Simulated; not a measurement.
# PbSeO3: relaxation

Aim: for PbSeO3, relax the crystal.

Program: an electronic-structure code. Level of theory: DFT PBE+D3(BJ), scalar-relativistic, plane waves, PAW. These are calculated values, not measurements.

2 further runs of the same task are left out: 2 that didn't finish.

### Step 1. The structure to begin with

It takes space group P2_1/m (No. 11, monoclinic). The conventional cell has a = 4.552 Å, b = 5.525 Å, c = 6.633 Å, α = 90.00°, β = 106.40°, γ = 90.00°. Pb (site symmetry m) has 7 O at 2.53 to 2.90 Å as nearest neighbours. Se (site symmetry m) is surrounded by 3 O at 1.67 to 1.70 Å. O (site symmetry m) is surrounded by 1 Se at 1.67 Å. O (site symmetry 1) is surrounded by 1 Se at 1.70 Å.

As a file:

```xyz
10
Lattice="4.5520 0.0000 0.0000 0.0000 5.5250 0.0000 -1.8728 0.0000 6.3631" Properties=species:S:1:pos:R:3 pbc="T T T"
Pb    2.3431    1.3813    1.9204
Pb    0.3362    4.1438    4.4427
Se    0.0873    4.1438    1.0321
Se    2.5920    1.3813    5.3310
O     2.9801    4.1438    0.8062
O    -0.3008    1.3813    5.5569
O     0.2842    2.8421    2.1138
O     2.3951    0.0796    4.2493
O     2.3951    2.6829    4.2493
O     0.2842    5.4454    2.1138
```

The structure comes from the Crystallography Open Database.

### Step 2. Probe: one point at the start

File input.yaml:

```yaml
crystal:
  lattice:
    - [4.552, 0.0, 0.0]
    - [0.0, 5.525, 0.0]
    - [-1.8727708832, 0.0, 6.3631295931]
  atoms:
    - { symbol: Pb, position: [0.6389, 0.25, 0.3018] }
    - { symbol: Pb, position: [0.3611, 0.75, 0.6982] }
    - { symbol: Se, position: [0.0859, 0.75, 0.1622] }
    - { symbol: Se, position: [0.9141, 0.25, 0.8378] }
    - { symbol: O, position: [0.7068, 0.75, 0.1267] }
    - { symbol: O, position: [0.2932, 0.25, 0.8733] }
    - { symbol: O, position: [0.1991, 0.5144, 0.3322] }
    - { symbol: O, position: [0.8009, 0.0144, 0.6678] }
    - { symbol: O, position: [0.8009, 0.4856, 0.6678] }
    - { symbol: O, position: [0.1991, 0.9856, 0.3322] }
basis:
  ecutwfc: 420
kpoints:
  mp_grid: { grid: [4, 4, 4] }
hamiltonian:
  xc: pbe
  dispersion: d3bj
scf:
  occupations: { method: gaussian, width: 0.1 }
output:
  forces: true
  stress: true
  eigenvalues: true
```

Launch:

```bash
$ dft run input.yaml --threads 2 --pin off --max-ram 5120MiB --backend cpu --events-out ev --progress --plain --runs-dir out
```

Log:

```text
Warning: RAYON_NUM_THREADS=2 ignored (pool sized by the plan → 2); use --threads N
Engine: dft, aarch64-unknown-linux-gnu
Pseudopotentials: kind: paw
Pseudopotential: Pb, paw, valence charge 14, recommended cutoff 420 eV (normal), Pb.paw
Pseudopotential: Se, paw, valence charge 16, recommended cutoff 420 eV (normal), Se.paw
Pseudopotential: O, paw, valence charge 6, recommended cutoff 420 eV (normal), O.paw
Functional definition: PBE
  parameter kappa = 0.804
  parameter beta = 0.06672455060314922
  exchange = pbe_x(kappa = kappa, mu = beta*pi^2/3)
  correlation = pbe_c(beta = beta)
Crystal: 10 atoms, lattice volume = 160.031 Å³
Basis set: ecut = 420 eV, 3137 PW (Γ), exchange–correlation on 64×80×90 points (8 copies of the dense FFT grid, shifted against one another)
Bands: 58, of which v1, the nominal top of the filled ones, is band 48 counted from 1 (47 counted from 0)
Symmetry: 4 space group operations
Space group: P21/m (ITA 11), of the structure as read, at distance tolerance 5.4e-5 Å
k-points: 30 of 64
Non-local potential: Pb, projectors of the file, l = 0: 2, l = 1: 2, l = 2: 2, l = 3: 2
Non-local potential: Se, projectors of the file, l = 0: 2, l = 1: 2, l = 2: 3, l = 3: 1
Non-local potential: O, projectors of the file, l = 0: 2, l = 1: 2, l = 2: 1
PAW form: soft (Blöchl's): semilocal exchange-correlation on the pseudo side does not see the compensation charge
PAW one-centre angular grid: Pb, 590 points (default); XC on 64 Gauss nodes
PAW one-centre angular grid: Se, 590 points (default); XC on 64 Gauss nodes
PAW one-centre angular grid: O, 110 points (default); XC on 64 Gauss nodes
Initial density: superposition of atomic densities (neutral atoms: chi_scale 0, normalization atom), corrected by the library's trained network
Initial wavefunctions: pseudopotential atomic-orbital guess
Functional: x = pbe(κ = 0.804, μ = 0.2195149727645171), c = pbe(β = 0.06672455060314922)
SCF iter   1: F=—  HF=-38152.955716 eV  |F-HF|=—  |Δ(HF+E_count)|=         —  Δρ=1.60e-3  dr2=1.58e-3  ethr=1.77e-3  ⟨swp⟩=6.7  Hψ=7286  notcnv=0
preconditioner: auto → Resta (q_TF=auto, 2.506 Å⁻¹)  ε∞=4.1  [insulator: Δε(μ)=3.078 eV  Ē_g=14.590 eV  σ=0.100 eV  W_gap=1.00  n_scr=44 (ndim 8)  ℏωp=25.6 eV  f_vac=0.045  D(μ)=0.00/eV (n_scr^D=0)  ε∞_Penn≈4.1]
SCF iter   2: F=—  HF=-38152.957979 eV  |F-HF|=—  |Δ(HF+E_count)|=   2.26e-3  Δρ=8.76e-4  dr2=4.24e-4  ethr=1.64e-6  ⟨swp⟩=2.0  Hψ=3430  notcnv=0
SCF iter   3: F=—  HF=-38152.958892 eV  |F-HF|=—  |Δ(HF+E_count)|=   9.13e-4  Δρ=3.93e-4  dr2=1.40e-4  ethr=4.42e-7  ⟨swp⟩=2.0  Hψ=2481  notcnv=0
automatic band count: iteration 3 solves 57 bands in place of 58: the levels show a gap, and the empty bands left out lie too high to hold charge; the band table lists the bands solved (type scf.n_extra_bands for more)
SCF iter   4: F=—  HF=-38152.959136 eV  |F-HF|=—  |Δ(HF+E_count)|=   2.45e-4  Δρ=1.56e-4  dr2=3.11e-5  ethr=1.46e-7  ⟨swp⟩=2.0  Hψ=2782  notcnv=0
SCF iter   5: F=—  HF=-38152.959105 eV  |F-HF|=—  |Δ(HF+E_count)|=   3.16e-5  Δρ=4.13e-5  dr2=2.85e-6  ethr=3.24e-8  ⟨swp⟩=2.0  Hψ=2672  notcnv=0
SCF iter   6: F=—  HF=-38152.959108 eV  |F-HF|=—  |Δ(HF+E_count)|=   3.77e-6  Δρ=1.18e-5  dr2=3.37e-7  ethr=2.97e-9  ⟨swp⟩=2.0  Hψ=2302  notcnv=0
SCF iter   7: F=-38152.959109 eV  HF=-38152.959109 eV  |F-HF|=4.09e-8  |Δ(HF+E_count)|=   3.52e-7  Δρ=4.35e-6  dr2=3.62e-8  ethr=1.04e-10  ⟨swp⟩=7.9  Hψ=7360  notcnv=0
WARN: dispersion: an atom stands within reach of a switch of its C6 between two reference coordination numbers of its element: through that C6 alone, e_disp changes by 0.025 eV or more while the distances to its neighbours run over a stretch of 0.05 Å that contains this geometry (sites counted from 0 in the run's list of atoms or, in a supercell that it derives, in that cell's: here a list of 10) — site 0 (Pb): coordination number 3.630 (about 3.03 to 4.23 with every neighbour 0.05 Å farther or nearer), switch near 3.409 between the references 3.910 (weight 0.85) and 2.908 (weight 0.15), e_disp changing by some 0.05 eV; site 1 (Pb): coordination number 3.630 (about 3.03 to 4.23 with every neighbour 0.05 Å farther or nearer), switch near 3.409 between the references 3.910 (weight 0.85) and 2.908 (weight 0.15), e_disp changing by some 0.05 eV; some 0.09 eV in sum. This is how the published method behaves, and the energy and the forces stay consistent. Where you compare this geometry's total energy with another's, compare their components.e_disp too, and, where the geometries are yours to choose, keep both on one side of the switch, which a site's coordination number tells: a relaxation that ends in reach of it can search the other side under relax.adjacent_minimum: search, except where no move that the cell, the constraints and the symmetry allow carries the atom there
SCF 1 converged in 7 iterations: F = -38152.959109 eV  dr2 = 3.62e-8
SCF converged after 7 iterations
Free energy (F): -38152.959109 eV
Harris-Foulkes:  -38152.959109 eV  (|F-HF|=4.09e-8)
Internal energy: -38152.959109 eV  (E = F + TS)
E sigma→0 (E₀):  -38152.959109 eV
Fermi energy:    8.689633 eV
--- Per-component energies (eV) ---
  E_band       = -994.724769
  E_kinetic    = 1857.396428
  E_local      = -9752.015469  (includes V_loc(G=0)·N_el)
  E_nonlocal   = -187.121753
  E_hartree    = 4280.442103
  E_xc         = -1092.504937
  E_vxc        = -1025.310073  (∫ρ·V_xc dr)
  E_paw        = -25583.391881  (= ΣΔE_a)
  E_vpaw       = -448.567602  (= ΣTr[D̂ρ^β])
  E_aug_tail   = 0.013685  (compensation charges beyond the density's cutoff)
  E_ewald      = -7673.718450
  E_disp       = -2.058834  (pairwise vdW)
  E_smearing   = -0.000000  (= −TS)
  E_closure    = -0.000000  (closes the sum)
  Σ components = -38152.959109   (vs F -38152.959109, Δ=0.00e0)
--- Forces (eV/Å), atoms counted from 1 ---
  atom   1  Pb     0.08814033     0.00000000    -0.09147085
  atom   2  Pb    -0.08814033    -0.00000000     0.09147085
  atom   3  Se     0.76652948     0.00000000    -0.96777530
  atom   4  Se    -0.76652948    -0.00000000     0.96777530
  atom   5  O     -1.08840421     0.00000000    -0.24887891
  atom   6  O      1.08840421    -0.00000000     0.24887891
  atom   7  O      0.11322379    -0.65002319     0.54182549
  atom   8  O     -0.11322379    -0.65002319    -0.54182549
  atom   9  O     -0.11322379     0.65002319    -0.54182549
  atom  10  O      0.11322379     0.65002319     0.54182549
  max |Σ_I F_I| component: 2.22e-16 eV/Å
--- Stress (GPa, compression-positive) ---
        4.899394      -0.000000       1.177896
       -0.000000       4.730750      -0.000000
        1.177894      -0.000000       3.649998
  P = ⅓ Tr σ = 4.4267 GPa (44.267 kbar)
--- Band table (eV; the first three rows and the last of 30) ---
  k-point 0: bands = ["-41.9285", "-41.9278", "-41.9273", "-41.9271", "-41.7963", "-41.7960", "-41.7902", "-41.7902", "-41.7325", "-41.7324", "-13.5915", "-13.3765", "-10.6759", "-10.5122", "-10.4991", "-10.4918", "-8.3100", "-8.3049", "-8.3023", "-8.2908", "-8.2844", "-8.2715", "-8.2706", "-8.2657", "-8.2254", "-8.2159", "-3.4379", "-2.7841", "0.2912", "0.4554", "1.3875", "1.4956", "1.5217", "2.3422", "2.4976", "2.6629", "4.0750", "4.6264", "5.0532", "5.0813", "5.1291", "5.4269", "5.4576", "6.0238", "6.0440", "6.1989", "6.2700", "6.4473", "11.0280", "11.7260", "12.0306", "12.3266", "12.4734", "12.5923", "13.0472", "13.2443", "13.4541"]
  k-point 1: bands = ["-41.9285", "-41.9278", "-41.9273", "-41.9271", "-41.7963", "-41.7960", "-41.7902", "-41.7901", "-41.7325", "-41.7324", "-13.5611", "-13.4017", "-10.6626", "-10.5357", "-10.5076", "-10.5024", "-8.3111", "-8.3056", "-8.2993", "-8.2963", "-8.2862", "-8.2761", "-8.2680", "-8.2569", "-8.2265", "-8.1905", "-3.3639", "-2.8559", "-0.1679", "1.0433", "1.3366", "1.5331", "1.6005", "2.1909", "2.4730", "2.8313", "4.1105", "4.6946", "4.9461", "4.9666", "5.2137", "5.2756", "5.5018", "5.8143", "6.0255", "6.2495", "6.2938", "6.4766", "11.0368", "11.3561", "12.1630", "12.2511", "12.3724", "12.6087", "13.1908", "13.3389", "13.5903"]
  k-point 2: bands = ["-41.9284", "-41.9278", "-41.9273", "-41.9271", "-41.7963", "-41.7960", "-41.7902", "-41.7901", "-41.7325", "-41.7324", "-13.5119", "-13.4457", "-10.6459", "-10.5542", "-10.5267", "-10.5106", "-8.3100", "-8.3065", "-8.3005", "-8.2953", "-8.2891", "-8.2745", "-8.2642", "-8.2564", "-8.2277", "-8.1676", "-3.2548", "-2.9635", "-0.3554", "1.1804", "1.3497", "1.7046", "1.7434", "1.9822", "2.5520", "3.0877", "3.7053", "4.7546", "4.9001", "5.1147", "5.1772", "5.2886", "5.5408", "5.5688", "6.0286", "6.2308", "6.3169", "6.4669", "11.1105", "11.1680", "11.7570", "12.1968", "12.4471", "12.7480", "13.1649", "13.6272", "13.7278"]
  k-point 29: bands = ["-41.9282", "-41.9282", "-41.9270", "-41.9270", "-41.7962", "-41.7962", "-41.7901", "-41.7901", "-41.7325", "-41.7325", "-13.3589", "-13.3589", "-10.6972", "-10.6972", "-10.5912", "-10.5912", "-8.3166", "-8.3166", "-8.2881", "-8.2881", "-8.2769", "-8.2769", "-8.2524", "-8.2524", "-8.2128", "-8.2128", "-3.2919", "-3.2919", "0.1789", "0.1789", "1.8483", "1.8483", "2.0490", "2.0490", "2.7275", "2.7275", "4.2787", "4.2787", "4.4939", "4.4939", "5.6474", "5.6474", "5.8023", "5.8023", "6.3055", "6.3055", "6.6627", "6.6627", "11.1599", "11.1599", "11.9113", "11.9113", "12.6732", "12.6732", "13.0351", "13.0351", "13.3600"]
```

Wall time 6.5 s (2 threads of Arm Neoverse V2, shared host); peak memory 0.58 GiB.

Read-out: pressure 4.4 GPa, largest force 1.23 eV/Å, gap on this mesh 3.08 eV. 

(Continued in part 2 of 3.)
